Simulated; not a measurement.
## V-51 NMR of the central transition in V₄SnO₁₂

Cell: a Materials Project structure (computed, not necessarily an observed phase), atoms as given.

```cif
data_V4SnO12
_symmetry_space_group_name_H-M 'C2'
_symmetry_Int_Tables_number 5
_cell_length_a 10.3723
_cell_length_b 9.1775
_cell_length_c 5.9852
_cell_angle_alpha 90.000
_cell_angle_beta 110.905
_cell_angle_gamma 90.000
loop_
_atom_site_label
_atom_site_type_symbol
_atom_site_symmetry_multiplicity
_atom_site_Wyckoff_symbol
_atom_site_fract_x
_atom_site_fract_y
_atom_site_fract_z
V1 V 4 c 0.2959 0.0911 0.0111
V2 V 4 c 0.3016 0.9107 0.5241
Sn Sn 2 b 0.5000 0.5821 0.5000
O6 O 4 c 0.1188 0.0922 0.8558
O7 O 4 c 0.3487 0.2586 0.0544
O8 O 4 c 0.1261 0.9175 0.4449
O9 O 4 c 0.3653 0.0060 0.8009
O11 O 4 c 0.3497 0.9996 0.3044
O13 O 4 c 0.3626 0.7342 0.5578
```

One atom of each set is listed; the run and its k-mesh use a cell of 17 atoms with edges of 6.92, 6.92, 5.99 Å.

The numbers come from a DFT calculation (PBE, plane waves and PAW, scalar-relativistic, 420 eV cutoff, Γ-centred 3×3×4 k-points, Fermi–Dirac smearing 0.02 eV).

V-51 has I = 7/2 and Q = -52.00 mb (Pyykkö 2018); at 11.7 T its Larmor frequency is ν₀ = 131.2 MHz. Only the quadrupole interaction is simulated: positions count from each site's isotropic chemical shift, and J coupling is left out, as are shift anisotropy and dipolar coupling, which fast spinning averages.

Problem. What does the V-51 spectrum (fast magic-angle spinning) show for each site?

Solution. 

```
site         first shell  C_Q (MHz)     η  P_Q (MHz)  δ_QIS (ppm)  breadth (kHz)
  V1  4 O at 1.62–1.84 Å      -6.43  0.96       7.34        -7.99           2.31
  V2  4 O at 1.71–1.78 Å       3.99  0.95       4.55        -3.06          0.888
```

δ_QIS = −(ν_Q²/30ν₀²)[I(I+1) − 3/4](1 + η²/3) × 10⁶ ppm with ν_Q = 3|C_Q|/[2I(2I−1)]; it falls as 1/B₀² in ppm, and the breadth as 1/B₀ in kHz.

At this cell the principal stresses reach 5 GPa in size with PBE, which can matter for small gradients. The largest force is 1.3 eV/Å, so the atoms aren't at the calculated equilibrium and relaxing them would move these values.

Timing: the run behind this (17 atoms in its input) needed 23 s of wall time on one thread of AMD EPYC 9R45 (Zen 5). Launch command: `dft run input.yaml --threads 1 --pin off --max-ram 2560MiB --backend cpu --events-out ev --progress --plain --runs-dir out`. The host was shared with other jobs. The program was a development build.
